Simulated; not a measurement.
# Na2Te: element swaps in one structure, part 2 of 3

The structure type of Na2Te is kept and its elements are changed: Na → K, Te → Se; Na → Cu. Wanted are volume, gap and formation energy of each.

DFT r2SCAN, scalar-relativistic, plane waves, PAW. Earlier steps stand in the parts before.

## Step 7: A first look at the start (Cu2Te)

The COD entry's cell or inner coordinates are ideal or old and differ from later refinements, so a difference from it is no clean test against experiment.

Input file input.yaml:

```yaml
crystal:
  lattice:
    - [0.0, 3.2712263484, 3.2712263484]
    - [3.2712263484, 0.0, 3.2712263484]
    - [3.2712263484, 3.2712263484, 0.0]
  atoms:
    - { symbol: Cu, position: [0.25, 0.25, 0.25] }
    - { symbol: Cu, position: [0.75, 0.75, 0.75] }
    - { symbol: Te, position: [0.0, 0.0, 0.0] }
basis:
  ecutwfc: 500
kpoints:
  mp_grid: { grid: [6, 6, 6] }
hamiltonian:
  xc: r2scan
scf:
  occupations: { method: gaussian, width: 0.1 }
output:
  forces: true
  stress: true
  eigenvalues: true
```

Launch:

```sh
$ dft run input.yaml --threads 1 --pin off --max-ram 2560MiB --backend cpu --events-out ev --progress --plain --runs-dir out
```

Log, cut to the lines that bear on the results:

```text
Warning: RAYON_NUM_THREADS=1 ignored (pool sized by the plan → 1); use --threads N
[...]
Pseudopotentials: kind: paw
Pseudopotential: Cu, paw, valence charge 19, recommended cutoff 500 eV (meta_gga), Cu.paw
Pseudopotential: Te, paw, valence charge 16, recommended cutoff 500 eV (meta_gga), Te.paw
Functional definition: r2SCAN
[...]
Crystal: 3 atoms, lattice volume = 70.010 Å³
[...]
Fermi energy:    9.399877 eV
[...]
--- Forces (eV/Å), atoms counted from 1 ---
  atom   1  Cu    -0.00000000    -0.00000000    -0.00000000
  atom   2  Cu     0.00000000    -0.00000000     0.00000000
  atom   3  Te    -0.00000000     0.00000000     0.00000000
[...]
--- Stress (GPa, compression-positive) ---
       -9.416901      -0.000000       0.000000
       -0.000000      -9.416901       0.000000
       -0.000000       0.000000      -9.416901
  P = ⅓ Tr σ = -9.4169 GPa (-94.169 kbar)
--- Band table (eV; the first three rows and the last of 16) ---
[...]
```

It took 5.9 s on 1 thread of Arm Neoverse V2, shared host; peak memory 0.54 GiB.

Stress or forces are large, so a loose relaxation on a coarse mesh comes first.

## Step 8: Coarse relaxation (Cu2Te)

input.yaml: that of step 7 with these lines changed.

```diff
@@ -21 +21,6 @@
   eigenvalues: true
+relax:
+  adjacent_minimum: "off"
+  f_tol: 0.05
+  max_steps: 60
+  cell: { stress_tol: 0.5 }
```

Launch:

```sh
$ dft run input.yaml --threads 1 --pin off --max-ram 2560MiB --backend cpu --events-out ev --progress --plain --runs-dir out
```

Log:

```text
Warning: RAYON_NUM_THREADS=1 ignored (pool sized by the plan → 1); use --threads N
[... 10 set-up lines as earlier in the session ...]
Crystal: 3 atoms, lattice volume = 70.010 Å³
Basis set: ecut = 500 eV, 1807 PW (Γ), exchange–correlation on 144×144×144 points (64 copies of the dense FFT grid, shifted against one another)
Bands: 33, of which v1, the nominal top of the filled ones, is band 27 counted from 1 (26 counted from 0)
[... 1 set-up line as earlier in the session ...]
Space group: Fm-3m (ITA 225), of the structure as read, at distance tolerance 4.1e-5 Å
k-points: 16 of 216
Non-local potential: Cu, projectors of the file, l = 0: 3, l = 1: 2, l = 2: 3, l = 3: 1
Non-local potential: Te, projectors of the file, l = 0: 2, l = 1: 2, l = 2: 2, l = 3: 2
[... 1 set-up line as earlier in the session ...]
PAW frozen core: Cu, regenerated for the run's functional (the file was generated under x = pbe(κ = 0.804, μ = 0.2195149727645171), c = pbe(β = 0.06672455060314922))
PAW frozen core: Te, regenerated for the run's functional (the file was generated under x = pbe(κ = 0.804, μ = 0.2195149727645171), c = pbe(β = 0.06672455060314922))
PAW one-centre angular grid: Cu, 590 points (default); XC on 160 Gauss nodes
PAW one-centre angular grid: Te, 590 points (default); XC on 160 Gauss nodes
[... 3 set-up lines as earlier in the session ...]
SCF iter   1: F=—  HF=-20256.603309 eV  |F-HF|=—  |Δ(HF+E_count)|=         —  Δρ=3.19e-2  dr2=4.12e-1  dr2_τ=1.40e-3  ethr=1.77e-3  ⟨swp⟩=5.4  Hψ=2057  notcnv=0
preconditioner: auto → none  [insulator: Δε(μ)=0.314 eV  Ē_g=8.380 eV  σ=0.100 eV  W_gap=0.72  n_scr=14 (ndim 8)  ℏωp=23.5 eV  f_vac=0.113  D(μ)=0.16/eV (n_scr^D=0)  ε∞_Penn≈8.9]
SCF iter   2: F=—  HF=-20256.704259 eV  |F-HF|=—  |Δ(HF+E_count)|=   1.01e-1  Δρ=4.02e-2  dr2=7.26e-1  dr2_τ=3.55e-3  ethr=7.63e-4  ⟨swp⟩=2.6  Hψ=1143  notcnv=0  defer=24
SCF iter   3: F=—  HF=-20256.539764 eV  |F-HF|=—  |Δ(HF+E_count)|=   1.64e-1  Δρ=5.31e-3  dr2=1.54e-2  dr2_τ=2.91e-4  ethr=7.63e-4  ⟨swp⟩=2.0  Hψ=889  notcnv=0  defer=23
SCF iter   4: F=—  HF=-20256.537745 eV  |F-HF|=—  |Δ(HF+E_count)|=   2.02e-3  Δρ=6.36e-3  dr2=1.93e-2  dr2_τ=9.18e-5  ethr=2.86e-5  ⟨swp⟩=2.1  Hψ=741  notcnv=0  defer=23
SCF iter   5: F=—  HF=-20256.534771 eV  |F-HF|=—  |Δ(HF+E_count)|=   2.97e-3  Δρ=1.55e-3  dr2=1.24e-3  dr2_τ=2.86e-6  ethr=2.86e-5  ⟨swp⟩=2.0  Hψ=623  notcnv=0  defer=23
SCF iter   6: F=—  HF=-20256.534553 eV  |F-HF|=—  |Δ(HF+E_count)|=   2.18e-4  Δρ=9.65e-5  dr2=1.28e-5  dr2_τ=7.78e-8  ethr=2.30e-6  ⟨swp⟩=2.0  Hψ=679  notcnv=0  defer=23
SCF iter   7: F=—  HF=-20256.534535 eV  |F-HF|=—  |Δ(HF+E_count)|=   1.81e-5  Δρ=3.43e-5  dr2=8.35e-7  dr2_τ=4.33e-9  ethr=2.37e-8  ⟨swp⟩=2.1  Hψ=809  notcnv=0  defer=23
SCF iter   8: F=-20256.534535 eV  HF=-20256.534535 eV  |F-HF|=5.68e-9  |Δ(HF+E_count)|=   8.50e-8  Δρ=5.52e-6  dr2=1.08e-8  dr2_τ=2.50e-10  ethr=1.85e-10  ⟨swp⟩=9.6  Hψ=2473  notcnv=0
SCF 1 converged in 8 iterations: F = -20256.534535 eV  dr2 = 1.08e-8
relax step   1: F+E_penalty+E_count = -20256.53453530 eV  Δ(F+E_penalty+E_count) = +0.000e0 eV  max|allowed force component| = 4.626e-18 eV/Å  Δτ_max = 0.0000 Å  P = -9.417 GPa  Ω = 70.010 Å³  (8 SCF iters, dr2 threshold 1.00e-7 eV, accepted)
Crystal: 3 atoms, lattice volume = 60.262 Å³
Basis set: ecut = 500 eV, 1471 PW (Γ), exchange–correlation on 144×144×144 points (64 copies of the dense FFT grid, shifted against one another)
[... 2 set-up lines as earlier in the session ...]
iter 1 solved again at ethr=5.03e-4 eV; its pass at ethr=3.10e-3 eV (dr2=2.72e-1 eV) is discarded
SCF iter   1: F=—  HF=-20256.138484 eV  |F-HF|=—  |Δ(HF+E_count)|=         —  Δρ=2.80e-2  dr2=2.73e-1  dr2_τ=4.67e-1  ethr=5.03e-4  ⟨swp⟩=1.1  Hψ=2727  notcnv=0
preconditioner: auto → none  [insulator: Δε(μ)=0.164 eV  Ē_g=8.824 eV  σ=0.100 eV  W_gap=0.52  n_scr=14 (ndim 8)  ℏωp=25.3 eV  f_vac=0.087  D(μ)=0.38/eV (n_scr^D=0)  ε∞_Penn≈9.2]
SCF iter   2: F=—  HF=-20257.086416 eV  |F-HF|=—  |Δ(HF+E_count)|=   9.48e-1  Δρ=3.67e-2  dr2=4.64e-1  dr2_τ=1.63e-3  ethr=5.03e-4  ⟨swp⟩=2.6  Hψ=1075  notcnv=0
SCF iter   3: F=—  HF=-20256.968873 eV  |F-HF|=—  |Δ(HF+E_count)|=   1.18e-1  Δρ=1.06e-2  dr2=3.68e-2  dr2_τ=3.68e-4  ethr=5.03e-4  ⟨swp⟩=2.0  Hψ=889  notcnv=0  defer=23
SCF iter   4: F=—  HF=-20256.959984 eV  |F-HF|=—  |Δ(HF+E_count)|=   8.89e-3  Δρ=9.31e-4  dr2=4.95e-4  dr2_τ=1.23e-5  ethr=6.81e-5  ⟨swp⟩=2.0  Hψ=757  notcnv=0  defer=23
SCF iter   5: F=—  HF=-20256.960223 eV  |F-HF|=—  |Δ(HF+E_count)|=   2.39e-4  Δρ=3.18e-4  dr2=4.04e-5  dr2_τ=1.24e-6  ethr=9.17e-7  ⟨swp⟩=2.0  Hψ=730  notcnv=0  defer=23
SCF iter   6: F=—  HF=-20256.960240 eV  |F-HF|=—  |Δ(HF+E_count)|=   1.61e-5  Δρ=1.15e-4  dr2=7.11e-6  dr2_τ=1.04e-7  ethr=7.48e-8  ⟨swp⟩=2.1  Hψ=728  notcnv=0  defer=23
SCF iter   7: F=—  HF=-20256.960239 eV  |F-HF|=—  |Δ(HF+E_count)|=   5.32e-7  Δρ=7.39e-5  dr2=1.82e-6  dr2_τ=7.41e-9  ethr=1.32e-8  ⟨swp⟩=2.1  Hψ=718  notcnv=0  defer=23
SCF iter   8: F=-20256.960239 eV  HF=-20256.960239 eV  |F-HF|=9.05e-8  |Δ(HF+E_count)|=   1.05e-7  Δρ=2.23e-5  dr2=1.86e-7  dr2_τ=5.19e-10  ethr=5.56e-10  ⟨swp⟩=7.1  Hψ=2261  notcnv=0
SCF 2 converged in 8 iterations: F = -20256.960239 eV  dr2 = 1.86e-7
relax step   2: F+E_penalty+E_count = -20256.96023879 eV  Δ(F+E_penalty+E_count) = -4.257e-1 eV  max|allowed force component| = 2.930e-17 eV/Å  Δτ_max = 0.0000 Å  P = -3.430 GPa  Ω = 60.262 Å³  energy of the carried Pulay correction = +3.895e-3 eV  (8 SCF iters, dr2 threshold 3.00e-7 eV, accepted)
Crystal: 3 atoms, lattice volume = 55.820 Å³
Basis set: ecut = 500 eV, 1411 PW (Γ), exchange–correlation on 144×144×144 points (64 copies of the dense FFT grid, shifted against one another)
iter 1 solved again at ethr=1.88e-4 eV; its pass at ethr=3.10e-3 eV (dr2=1.01e-1 eV) is discarded
SCF iter   1: F=—  HF=-20256.777509 eV  |F-HF|=—  |Δ(HF+E_count)|=         —  Δρ=1.77e-2  dr2=1.02e-1  dr2_τ=1.30e-1  ethr=1.88e-4  ⟨swp⟩=1.1  Hψ=2488  notcnv=0
preconditioner: auto → Kerker (q_TF=auto, 2.713 Å⁻¹)  [metal: Δε(μ)=0.070 eV  Ē_g=9.400 eV  σ=0.100 eV  W_gap=0.36  n_scr=14 (ndim 8)  ℏωp=26.3 eV  f_vac=0.075  D(μ)=0.40/eV (n_scr^D=0)]
SCF iter   2: F=—  HF=-20256.999889 eV  |F-HF|=—  |Δ(HF+E_count)|=   2.22e-1  Δρ=1.15e-2  dr2=3.26e-2  dr2_τ=8.12e-4  ethr=1.88e-4  ⟨swp⟩=2.1  Hψ=1047  notcnv=0
preconditioner: auto → none  [insulator: Δε(μ)=0.348 eV  Ē_g=9.569 eV  σ=0.100 eV  W_gap=0.99  n_scr=14 (ndim 8)  ℏωp=26.3 eV  f_vac=0.077  D(μ)=0.02/eV (n_scr^D=0)  ε∞_Penn≈8.6]
SCF iter   3: F=—  HF=-20256.985829 eV  |F-HF|=—  |Δ(HF+E_count)|=   1.41e-2  Δρ=1.26e-3  dr2=7.92e-4  dr2_τ=1.34e-5  ethr=6.04e-5  ⟨swp⟩=2.0  Hψ=909  notcnv=0  defer=18
SCF iter   4: F=—  HF=-20256.985728 eV  |F-HF|=—  |Δ(HF+E_count)|=   1.00e-4  Δρ=9.50e-4  dr2=2.37e-4  dr2_τ=5.44e-6  ethr=1.47e-6  ⟨swp⟩=2.0  Hψ=934  notcnv=0  defer=18
SCF iter   5: F=—  HF=-20256.985843 eV  |F-HF|=—  |Δ(HF+E_count)|=   1.15e-4  Δρ=5.37e-4  dr2=7.08e-5  dr2_τ=5.21e-7  ethr=4.39e-7  ⟨swp⟩=2.0  Hψ=684  notcnv=0  defer=18
SCF iter   6: F=—  HF=-20256.985906 eV  |F-HF|=—  |Δ(HF+E_count)|=   6.28e-5  Δρ=2.40e-4  dr2=1.85e-5  dr2_τ=8.82e-8  ethr=1.31e-7  ⟨swp⟩=2.0  Hψ=714  notcnv=0  defer=18
SCF iter   7: F=—  HF=-20256.985905 eV  |F-HF|=—  |Δ(HF+E_count)|=   8.02e-7  Δρ=1.09e-4  dr2=4.40e-6  dr2_τ=1.48e-8  ethr=3.43e-8  ⟨swp⟩=1.0  Hψ=506  notcnv=0  defer=18
SCF iter   8: F=-20256.985905 eV  HF=-20256.985905 eV  |F-HF|=8.38e-8  |Δ(HF+E_count)|=   5.70e-7  Δρ=2.16e-5  dr2=1.66e-7  dr2_τ=4.54e-10  ethr=5.56e-10  ⟨swp⟩=6.4  Hψ=2423  notcnv=0
SCF 3 converged in 8 iterations: F = -20256.985905 eV  dr2 = 1.66e-7
relax step   3: F+E_penalty+E_count = -20256.98590478 eV  Δ(F+E_penalty+E_count) = -2.567e-2 eV  max|allowed force component| = 2.082e-17 eV/Å  Δτ_max = 0.0000 Å  P = +2.160 GPa  Ω = 55.820 Å³  energy of the carried Pulay correction = +5.871e-3 eV  (8 SCF iters, dr2 threshold 3.00e-7 eV, accepted)
Crystal: 3 atoms, lattice volume = 57.457 Å³
Basis set: ecut = 500 eV, 1459 PW (Γ), exchange–correlation on 144×144×144 points (64 copies of the dense FFT grid, shifted against one another)
iter 1 solved again at ethr=3.04e-5 eV; its pass at ethr=3.10e-3 eV (dr2=1.64e-2 eV) is discarded
SCF iter   1: F=—  HF=-20256.968537 eV  |F-HF|=—  |Δ(HF+E_count)|=         —  Δρ=6.94e-3  dr2=1.64e-2  dr2_τ=1.98e-2  ethr=3.04e-5  ⟨swp⟩=1.1  Hψ=2419  notcnv=0
preconditioner: auto → none  [insulator: Δε(μ)=0.351 eV  Ē_g=9.352 eV  σ=0.100 eV  W_gap=0.99  n_scr=14 (ndim 8)  ℏωp=25.9 eV  f_vac=0.084  D(μ)=0.01/eV (n_scr^D=0)  ε∞_Penn≈8.7]
SCF iter   2: F=—  HF=-20257.002928 eV  |F-HF|=—  |Δ(HF+E_count)|=   3.44e-2  Δρ=9.85e-3  dr2=3.20e-2  dr2_τ=1.34e-4  ethr=3.04e-5  ⟨swp⟩=2.0  Hψ=1054  notcnv=0  recentre
SCF iter   3: F=—  HF=-20256.994794 eV  |F-HF|=—  |Δ(HF+E_count)|=   8.13e-3  Δρ=4.59e-4  dr2=1.81e-4  dr2_τ=6.27e-6  ethr=3.04e-5  ⟨swp⟩=2.0  Hψ=883  notcnv=0  defer=10
SCF iter   4: F=—  HF=-20256.994749 eV  |F-HF|=—  |Δ(HF+E_count)|=   4.43e-5  Δρ=2.35e-4  dr2=3.10e-5  dr2_τ=5.70e-7  ethr=3.35e-7  ⟨swp⟩=2.1  Hψ=779  notcnv=0  defer=10
SCF iter   5: F=—  HF=-20256.994760 eV  |F-HF|=—  |Δ(HF+E_count)|=   1.11e-5  Δρ=7.86e-5  dr2=2.71e-6  dr2_τ=8.17e-8  ethr=5.74e-8  ⟨swp⟩=2.0  Hψ=723  notcnv=0  defer=10
SCF iter   6: F=—  HF=-20256.994764 eV  |F-HF|=—  |Δ(HF+E_count)|=   3.47e-6  Δρ=4.80e-5  dr2=6.98e-7  dr2_τ=4.99e-9  ethr=5.02e-9  ⟨swp⟩=2.1  Hψ=865  notcnv=0  defer=10
SCF iter   7: F=-20256.994764 eV  HF=-20256.994764 eV  |F-HF|=1.29e-7  |Δ(HF+E_count)|=   3.85e-8  Δρ=2.42e-5  dr2=2.00e-7  dr2_τ=5.78e-10  ethr=5.56e-10  ⟨swp⟩=6.9  Hψ=2143  notcnv=0
SCF 4 converged in 7 iterations: F = -20256.994764 eV  dr2 = 2.00e-7
relax step   4: F+E_penalty+E_count = -20256.99476383 eV  Δ(F+E_penalty+E_count) = -8.859e-3 eV  max|allowed force component| = 1.696e-17 eV/Å  Δτ_max = 0.0000 Å  P = -0.212 GPa  Ω = 57.457 Å³  energy of the carried Pulay correction = +5.127e-3 eV  (7 SCF iters, dr2 threshold 3.00e-7 eV, accepted)
Basis set: ecut = 500 eV, 1459 PW (Γ), exchange–correlation on 128×128×128 points (64 copies of the dense FFT grid, shifted against one another)
[... 1 set-up line as earlier in the session ...]
iter 1 solved again at ethr=7.88e-8 eV; its pass at ethr=3.10e-3 eV (dr2=4.26e-5 eV) is discarded
SCF iter   1: F=—  HF=-20256.992385 eV  |F-HF|=—  |Δ(HF+E_count)|=         —  Δρ=2.26e-4  dr2=9.13e-6  dr2_τ=1.09e-5  ethr=7.88e-8  ⟨swp⟩=3.9  Hψ=3529  notcnv=0
preconditioner: auto → none  [insulator: Δε(μ)=0.265 eV  Ē_g=9.307 eV  σ=0.100 eV  W_gap=0.94  n_scr=14 (ndim 8)  ℏωp=25.9 eV  f_vac=0.083  D(μ)=0.06/eV (n_scr^D=0)  ε∞_Penn≈8.8]
SCF iter   2: F=—  HF=-20256.992402 eV  |F-HF|=—  |Δ(HF+E_count)|=   1.64e-5  Δρ=1.97e-4  dr2=1.01e-5  dr2_τ=1.02e-6  ethr=1.69e-8  ⟨swp⟩=2.0  Hψ=736  notcnv=0
SCF iter   3: F=—  HF=-20256.992424 eV  |F-HF|=—  |Δ(HF+E_count)|=   2.28e-5  Δρ=4.23e-4  dr2=6.40e-5  dr2_τ=3.24e-7  ethr=1.69e-8  ⟨swp⟩=2.1  Hψ=964  notcnv=0  recentre
SCF iter   4: F=—  HF=-20256.992399 eV  |F-HF|=—  |Δ(HF+E_count)|=   2.51e-5  Δρ=1.28e-5  dr2=2.82e-8  dr2_τ=1.21e-8  ethr=1.69e-8  ⟨swp⟩=2.0  Hψ=960  notcnv=0
SCF iter   5: F=—  HF=-20256.992407 eV  |F-HF|=—  |Δ(HF+E_count)|=   7.93e-6  Δρ=1.63e-6  dr2=6.26e-10  dr2_τ=4.65e-10  ethr=5.56e-12  ⟨swp⟩=4.3  Hψ=2561  notcnv=0
SCF iter   6: F=-20256.992407 eV  HF=-20256.992407 eV  |F-HF|=1.13e-10  |Δ(HF+E_count)|=   1.66e-9  Δρ=4.75e-7  dr2=2.98e-11  dr2_τ=1.50e-11  ethr=1.16e-12  ⟨swp⟩=2.0  Hψ=1763  notcnv=0
SCF 5 converged in 6 iterations: F = -20256.992407 eV  dr2 = 2.98e-11
relax step   5: F+E_penalty+E_count = -20256.99240718 eV  Δ(F+E_penalty+E_count) = +2.357e-3 eV  max|allowed force component| = 2.621e-17 eV/Å  Δτ_max = 0.0000 Å  P = -0.271 GPa  Ω = 57.457 Å³  stress off target by 2.71e-1 GPa  SCF on the basis re-selected at this cell (its energy is not comparable with the rows above)  (6 SCF iters)
basis re-selected at this cell: Δ(F+E_penalty+E_count) = +2.357e-3 eV, ΔP = -0.059 GPa vs the last step (what re-selecting the basis moved, of the pressure what is left beyond the Pulay correction that the steps carried, after the strain that the cell walked since its last selection, with what the two solves' SCF thresholds leave and, on support functions, any second-order correction that the steps lacked; it is no measure of the basis error at this ecutwfc). The dense FFT grid was sized anew with the basis: this SCF ran on 32×32×32 points, the steps before it on 36×36×36, so part of this shift can come from that change (see relax.cell in the input reference). This SCF's stress stands 2.71e-1 GPa from its target on what of the cell is left free (relax.cell.stress_tol is 5.00e-1 GPa) and its largest allowed force component is 2.62e-17 eV/Å (relax.f_tol is 5.00e-2 eV/Å): within both
SCF converged after 6 iterations
Free energy (F): -20256.992407 eV
Harris-Foulkes:  -20256.992407 eV  (|F-HF|=1.13e-10)
Internal energy: -20256.992119 eV  (E = F + TS)
E sigma→0 (E₀):  -20256.992263 eV
Entropy (-TS):   -0.000288 eV (-0.096 meV/atom)
Fermi energy:    12.916923 eV
--- Per-component energies (eV) ---
  E_band       = -1153.496094
  E_kinetic    = 781.932365
  E_local      = -11021.967978  (includes V_loc(G=0)·N_el)
  E_nonlocal   = 505.980830
  E_hartree    = 5164.550327
  E_xc         = -279.411293
  E_vxc        = -355.303980  (∫ρ·V_xc dr)
  E_paw        = -8066.246735  (= ΣΔE_a)
  E_vpaw       = -1417.065223  (= ΣTr[D̂ρ^β])
  E_aug_tail   = 0.000295  (compensation charges beyond the density's cutoff)
  E_vtau       = 23.827145  (kinetic-family band-sum trace: ∫τ·v_τ [+ j·A + Jᵃ·Aᵃ] dr)
  E_ewald      = -7341.512570
  E_core_change = -0.317361  (= ΣΔE_core)
  E_smearing   = -0.000288  (= −TS)
  E_closure    = 0.000000  (closes the sum)
  Σ components = -20256.992407   (vs F -20256.992407, Δ=0.00e0)
--- Forces (eV/Å), atoms counted from 1 ---
  atom   1  Cu    -0.00000000    -0.00000000     0.00000000
  atom   2  Cu     0.00000000     0.00000000     0.00000000
  atom   3  Te    -0.00000000     0.00000000    -0.00000000
  max |Σ_I F_I| component: 2.31e-17 eV/Å
--- Stress (GPa, compression-positive) ---
       -0.271443      -0.000000       0.000000
       -0.000000      -0.271443      -0.000000
        0.000000      -0.000000      -0.271443
  P = ⅓ Tr σ = -0.2714 GPa (-2.714 kbar)
--- Band table (eV; the first three rows and the last of 16) ---
  k-point 0: bands = ["-103.8630", "-103.8622", "-59.7256", "-59.7256", "-59.7256", "-59.7205", "-59.7205", "-59.7205", "-26.0116", "-26.0116", "-26.0116", "-25.9902", "-25.9902", "-1.4588", "7.5561", "7.5561", "7.5561", "8.9358", "8.9358", "9.8691", "9.8691", "9.8691", "10.1934", "10.1934", "12.7851", "12.7851", "12.7851", "13.0499", "15.2261", "15.2261", "15.2261", "17.5328", "20.8617"]
  k-point 1: bands = ["-103.8629", "-103.8622", "-59.7253", "-59.7253", "-59.7253", "-59.7209", "-59.7208", "-59.7208", "-26.0116", "-26.0113", "-26.0113", "-25.9901", "-25.9901", "-1.2531", "7.0946", "7.5961", "7.5961", "8.9987", "8.9987", "9.7756", "9.8111", "9.8111", "10.0748", "10.0748", "11.1614", "12.4187", "12.4187", "13.5962", "15.8556", "15.8556", "15.8691", "18.9196", "19.7571"]
  k-point 2: bands = ["-103.8628", "-103.8624", "-59.7244", "-59.7243", "-59.7243", "-59.7218", "-59.7218", "-59.7218", "-26.0116", "-26.0108", "-26.0108", "-25.9900", "-25.9900", "-0.7677", "6.0189", "7.6793", "7.6793", "9.1856", "9.1856", "9.5816", "9.6530", "9.6530", "9.8057", "9.8057", "10.0365", "12.0144", "12.0144", "13.2052", "16.3097", "16.3097", "18.2704", "18.6831", "20.2975"]
  k-point 15: bands = ["-103.8626", "-103.8625", "-59.7265", "-59.7262", "-59.7246", "-59.7216", "-59.7200", "-59.7197", "-26.0121", "-26.0104", "-26.0095", "-25.9904", "-25.9893", "-0.1054", "5.7196", "6.8550", "7.7082", "9.1438", "9.1662", "9.1709", "9.5708", "9.6650", "9.6858", "9.8220", "9.8954", "10.3790", "10.3900", "14.7632", "15.4945", "18.1652", "18.6723", "22.2550", "22.8094"]
--- Relaxed structure (4 steps of the walk, 4 accepted, 1 SCFs on fresh bases) ---
  F+E_penalty+E_count = -20256.99240718 eV   max|allowed force component| = 2.621e-17 eV/Å   (the final SCF, on the basis selected at the relaxed cell)
  cell:  # Å, volume = 57.4568 Å³
    - [-1.0827665569903128e-33, 3.062695488501438, 3.062695488501438]
    - [3.062695488501438, 9.29905396003445e-34, 3.062695488501438]
    - [3.062695488501438, 3.062695488501438, 1.2483661480594195e-33]
  atoms:
    - { symbol: Cu, position: [0.25, 0.25, 0.25] }
    - { symbol: Cu, position: [0.75, 0.75, 0.75] }
    - { symbol: Te, position: [-2.061527255317315e-33, 2.2050602807478033e-33, 1.2348260912213282e-33] }
```

It took 27 s on 1 thread of Arm Neoverse V2, shared host; peak memory 0.56 GiB.

Relaxation path:

| step | E - E(step 1) (eV/cell) | largest force component (eV/Å) | pressure (GPa) | volume (Å³) |
| --- | --- | --- | --- | --- |
| 1 | 0.0000 | 0.0000 | -9.42 | 70.01 |
| 2 | -0.4257 | 0.0000 | -3.43 | 60.26 |
| 3 | -0.4514 | 0.0000 | 2.16 | 55.82 |
| 4 | -0.4602 | 0.0000 | -0.21 | 57.46 |
| 5 | -0.4579 | 0.0000 | -0.27 | 57.46 |

Step 1 is the start. Step 5 repeats the geometry before it on a plane-wave basis chosen anew for that cell, so its energy need not be comparable with the rows above.

Lengths and angles in the start's conventional setting:

|  | before | after | change |
| --- | --- | --- | --- |
| a (Å) | 6.542 | 6.125 | -6.4 % |
| b (Å) | 6.542 | 6.125 | -6.4 % |
| c (Å) | 6.542 | 6.125 | -6.4 % |
| volume (Å³/atom) | 23.34 | 19.15 | -17.9 % |
| shortest distance (Å) | 2.833 | 2.652 | -6.4 % |
| space group (0.01 Å) | Fm-3m | Fm-3m | same |

Forces and stress were held to the start's 48 operations: a distortion of lower symmetry was not tested.

(Continued in part 3 of 3.)
